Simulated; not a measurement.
## KNaThF₆ — Na-23 NMR of the central transition

Cell: an entry of the Crystallography Open Database (COD) whose atoms were relaxed with PBE, the cell held.

Space group P-3 (No. 147); a = 6.3073, c = 7.8907 Å, γ = 120.00°.

| site | Wyckoff | site symmetry | x | y | z |
| --- | --- | --- | --- | --- | --- |
| K | 2d | 3.. | 0.3333 | 0.6667 | 0.6090 |
| Na | 2c | 3.. | 0.0000 | 0.0000 | 0.2347 |
| Th | 2d | 3.. | 0.3333 | 0.6667 | 0.1237 |
| F7 | 6g | 1 | 0.1061 | 0.3817 | 0.3253 |
| F13 | 6g | 1 | 0.3876 | 0.3106 | 0.0983 |

One atom of each set is listed.

All values are calculated (DFT, PBE, plane waves and PAW, scalar-relativistic, 420 eV cutoff, Γ-centred 4×4×3 k-points, Fermi–Dirac smearing 0.02 eV), not measured.

Na-23 has I = 3/2 and Q = 104.0 mb (Pyykkö 2018); at 14.1 T its Larmor frequency is ν₀ = 158.9 MHz. Only the quadrupole interaction is simulated: positions count from each site's isotropic chemical shift, and J coupling is left out, as are shift anisotropy and dipolar coupling, which fast spinning averages.

Simulated pattern of one Na site (fast magic-angle spinning, Gaussian broadening 0.2 kHz):

```csv
offset (kHz),height
-6.029,0
-5.887,0
-5.745,3
-5.604,5
-5.462,5
-5.321,5
-5.179,5
-5.037,5
-4.896,5
-4.754,5
-4.613,5
-4.471,6
-4.329,6
-4.188,6
-4.046,6
-3.905,6
-3.763,17
-3.621,65
-3.480,73
-3.338,52
-3.197,44
-3.055,39
-2.913,37
-2.772,35
-2.630,34
-2.489,34
-2.347,34
-2.205,34
-2.064,35
-1.922,36
-1.780,37
-1.639,39
-1.497,42
-1.356,46
-1.214,53
-1.072,69
-0.931,100
-0.789,68
-0.648,8
-0.506,0
```

(1) Which |C_Q| and η does the pattern imply?

## Answers

(1) The pattern spans 4.95 kHz before broadening and its centre of gravity is at -2.31 kHz, which fixes P_Q; the places of the horns and steps fix η. That gives P_Q = 3.83 MHz, |C_Q| = 3.83 MHz and η = 0.00. The sign of C_Q can't be read from the pattern.

An axis of threefold or higher order runs through Na, so V_zz lies along it and η is zero.

A run of the calculation behind this (18 atoms in its input) needed 92 s of wall time on one thread of Arm Neoverse V1. The command was `dft run input.yaml --threads 1 --pin off --max-ram 3072MiB --backend cpu --events-out ev --progress --plain --runs-dir out`. The host was shared, and the program was a development build.
